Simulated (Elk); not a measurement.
# TiTe (P6_3/mmc) in Elk: a series of runs, part 2 of 2

Elk 11.2.3 (patched build). Earlier steps stand in the parts before.

## (3) Band structure, LDA

Input file elk.in:

```
tasks
  0
  21

xctype
  3

rgkmax
  8.0

gmaxvr
  14.0

lmaxapw
  10

lmaxo
  10

nrmtscf
  1.5

nempty
  8

epspot
  1e-06

epsengy
  1e-05

maxscl
  120

stype
  3

swidth
  0.001837466

tforce
  .true.

plot1d
  8 80
  0.0 0.0 0.0
  0.5 0.0 0.0
  0.3333333333 0.3333333333 0.0
  0.0 0.0 0.0
  0.0 0.0 0.5
  0.5 0.0 0.5
  0.3333333333 0.3333333333 0.5
  0.0 0.0 0.5

sppath
  './'

avec
  7.26032777081 0.00000000000 0.00000000000
  -3.63016388541 6.28762828925 0.00000000000
  0.00000000000 0.00000000000 12.09991637598

atoms
  2
  'Te.in'
  2
  0.6666666667 0.3333333333 0.7500000000   0.000 0.000 0.000
  0.3333333333 0.6666666667 0.2500000000   0.000 0.000 0.000
  'Ti.in'
  2
  0.0000000000 0.0000000000 0.5000000000   0.000 0.000 0.000
  0.0000000000 0.0000000000 0.0000000000   0.000 0.000 0.000

ngridk
  8 8 4
```

Input file Te.in:

```
 'Te'                                       : spsymb
 'tellurium'                                : spname
  -52.0000                                  : spzn
   232600.5708                              : spmass
  0.277350E-06    2.5200    40.9670    600    : rminsp, rmt, rmaxsp, nrmt
  17                                        : nstsp
   1   0   1   2.00000  T                   : nsp, lsp, ksp, occsp, spcore
   2   0   1   2.00000  T
   2   1   1   2.00000  T
   2   1   2   4.00000  T
   3   0   1   2.00000  T
   3   1   1   2.00000  T
   3   1   2   4.00000  T
   3   2   2   4.00000  T
   3   2   3   6.00000  T
   4   0   1   2.00000  T
   4   1   1   2.00000  T
   4   1   2   4.00000  T
   4   2   2   4.00000  F
   4   2   3   6.00000  F
   5   0   1   2.00000  F
   5   1   1   2.00000  F
   5   1   2   2.00000  F
   1                                        : apword
    0.1500   0  F                           : apwe0, apwdm, apwve
   0                                        : nlx
   5                                        : nlorb
   0   2                                    : lorbl, lorbord
    0.1500   0  F                           : lorbe0, lorbdm, lorbve
    0.1500   1  F
   1   2                                    : lorbl, lorbord
    0.1500   0  F                           : lorbe0, lorbdm, lorbve
    0.1500   1  F
   2   2                                    : lorbl, lorbord
    0.1500   0  F                           : lorbe0, lorbdm, lorbve
    0.1500   1  F
   2   2                                    : lorbl, lorbord
    0.1500   0  F                           : lorbe0, lorbdm, lorbve
   -1.5022   0  T
   0   2                                    : lorbl, lorbord
    0.1500   0  F                           : lorbe0, lorbdm, lorbve
   -0.5594   0  T
```

Input file Ti.in:

```
 'Ti'                                       : spsymb
 'titanium'                                 : spname
  -22.0000                                  : spzn
   87256.20317                              : spmass
  0.426401E-06    2.3200    49.1981    500    : rminsp, rmt, rmaxsp, nrmt
   9                                        : nstsp
   1   0   1   2.00000  T                   : nsp, lsp, ksp, occsp, spcore
   2   0   1   2.00000  T
   2   1   1   2.00000  T
   2   1   2   4.00000  T
   3   0   1   2.00000  F
   3   1   1   2.00000  F
   3   1   2   4.00000  F
   3   2   2   2.00000  F
   4   0   1   2.00000  F
   1                                        : apword
    0.1500   0  F                           : apwe0, apwdm, apwve
   0                                        : nlx
   5                                        : nlorb
   0   2                                    : lorbl, lorbord
    0.1500   0  F                           : lorbe0, lorbdm, lorbve
    0.1500   1  F
   1   2                                    : lorbl, lorbord
    0.1500   0  F                           : lorbe0, lorbdm, lorbve
    0.1500   1  F
   2   2                                    : lorbl, lorbord
    0.1500   0  F                           : lorbe0, lorbdm, lorbve
    0.1500   1  F
   0   2                                    : lorbl, lorbord
    0.1500   0  F                           : lorbe0, lorbdm, lorbve
   -2.2872   0  T
   1   2                                    : lorbl, lorbord
    0.1500   0  F                           : lorbe0, lorbdm, lorbve
   -1.4164   0  T
```

Potentials or basis: APW+lo.

Launch:

```console
OMP_NUM_THREADS=4 elk
```

INFO.OUT:

```text
┌─────────────────────────┐
│ Elk code version 11.2.3 │
└─────────────────────────┘

All units are atomic (Hartree, Bohr, etc.)

┌─────────────────────────────────────────────────┐
│ Ground-state run starting from atomic densities │
└─────────────────────────────────────────────────┘

Lattice vectors :
   7.260327771       0.000000000       0.000000000
  -3.630163885       6.287628289       0.000000000
   0.000000000       0.000000000       12.09991638

Reciprocal lattice vectors :
  0.8654134504      0.4996466886      -0.000000000
   0.000000000      0.9992933771       0.000000000
   0.000000000      -0.000000000      0.5192751017

Unit cell volume      :    552.3641141
Brillouin zone volume :   0.4490701099

Muffin-tin inner radius fraction :   0.1000000000E-01

Nuclei treated as point charges

[... 274 lines left out ...]
 interstitial                :    7.489123422
 muffin-tins (core leakage)
  species : 1 (Te)
   atom 1                    :    49.96895029     (  0.6515913865E-03)
   atom 2                    :    49.96895029     (  0.6515913865E-03)
  species : 2 (Ti)
   atom 1                    :    20.28648800     ( -0.7499978558E-06)
   atom 2                    :    20.28648800     ( -0.7499978558E-06)
 total in muffin-tins        :    140.5108766
 total calculated charge     :    147.9987051
 total charge                :    148.0000000
 error                       :   0.1294901136E-02

┌──────────────────────────────┐
│ Self-consistent loop stopped │
└──────────────────────────────┘

Warning : core states of species 1 leak from the muffin-tin :   0.6515913865E-03

Wrote STATE.OUT

Forces :
 species :    1 (Te)
  atom :    1
   Hellmann-Feynman          :     0.00000000   -0.00000000   -0.00000000
   IBS                       :    -0.00000000    0.00000000    0.00000000
   total force               :    -0.00000000    0.00000000    0.00000000
   total magnitude           :     0.00000000
  atom :    2
   Hellmann-Feynman          :    -0.00000000    0.00000000   -0.00000000
   IBS                       :     0.00000000   -0.00000000    0.00000000
   total force               :    -0.00000000   -0.00000000    0.00000000
   total magnitude           :     0.00000000
 species :    2 (Ti)
  atom :    1
   Hellmann-Feynman          :    -0.00000000   -0.00000000   -0.00000000
   IBS                       :     0.00000000    0.00000000    0.00000000
   total force               :     0.00000000    0.00000000   -0.00000000
   total magnitude           :     0.00000000
  atom :    2
   Hellmann-Feynman          :     0.00000000    0.00000000    0.00000000
   IBS                       :    -0.00000000    0.00000000   -0.00000000
   total force               :     0.00000000    0.00000000   -0.00000000
   total magnitude           :     0.00000000
```

stdout:

```text
┌─────────────────────────────────┐
│ Elk code version 11.2.3 started │
└─────────────────────────────────┘

┌──────────────────┐
│ Current task : 0 │
└──────────────────┘

Info(findsymcrys): atomic basis shift (lattice) :
  0.5000000000       0.000000000      0.5000000000
See GEOMETRY.OUT for new atomic positions

┌───────────────────┐
│ Current task : 21 │
└───────────────────┘

Info(bandstr):
 Band structure plot written to BAND_Sss_Aaaaa.OUT
 for all species and atoms

 Columns in the file are :
  distance, eigenvalue, total atomic character, l character (l = 0...3)

 Fermi energy is at zero in plot

 Vertex location lines written to BANDLINES.OUT

┌──────────────────┐
│ Elk code stopped │
└──────────────────┘
```

BANDLINES.OUT:

```text
0.000000000      -3.587925703
   0.000000000       2.425948378

  0.4996466886      -3.587925703
  0.4996466886       2.425948378

  0.7881178387      -3.587925703
  0.7881178387       2.425948378

   1.365060139      -3.587925703
   1.365060139       2.425948378

   1.624697690      -3.587925703
   1.624697690       2.425948378

   2.124344378      -3.587925703
   2.124344378       2.425948378

   2.412815528      -3.587925703
   2.412815528       2.425948378

   2.989757829      -3.587925703
   2.989757829       2.425948378
```

Hardware: 4 threads of Arm Neoverse V1, shared host.

Results:

* Free energy: -415972.3159 eV
* Band gap along the path: none (metal or under the smearing width)
* Density of states at the Fermi level: 4.38 states/eV per cell

Levels at the corners of the path, in eV from the Fermi level:
| point | band 26 | band 27 | band 28 | band 29 | band 30 | band 31 |
| --- | --- | --- | --- | --- | --- | --- |
| Γ | -0.87 | -0.87 | -0.57 | -0.57 | -0.44 | -0.44 |
| M | -3.01 | -1.90 | -0.09 | 0.54 | 0.68 | 0.79 |
| K | -3.95 | -0.16 | 0.40 | 0.40 | 0.42 | 0.42 |
| Γ | -0.87 | -0.87 | -0.57 | -0.57 | -0.44 | -0.44 |
| A | -2.91 | -0.05 | -0.05 | -0.05 | -0.05 | 0.28 |
| L | -3.46 | -0.91 | -0.91 | 0.82 | 0.82 | 1.05 |
| H | -3.78 | -0.29 | -0.29 | 0.43 | 0.43 | 1.22 |
| A | -2.91 | -0.05 | -0.05 | -0.05 | -0.05 | 0.28 |

Caveat: spin-orbit coupling is left out, which moves the levels of the heavy elements; some core charge leaks from the spheres.
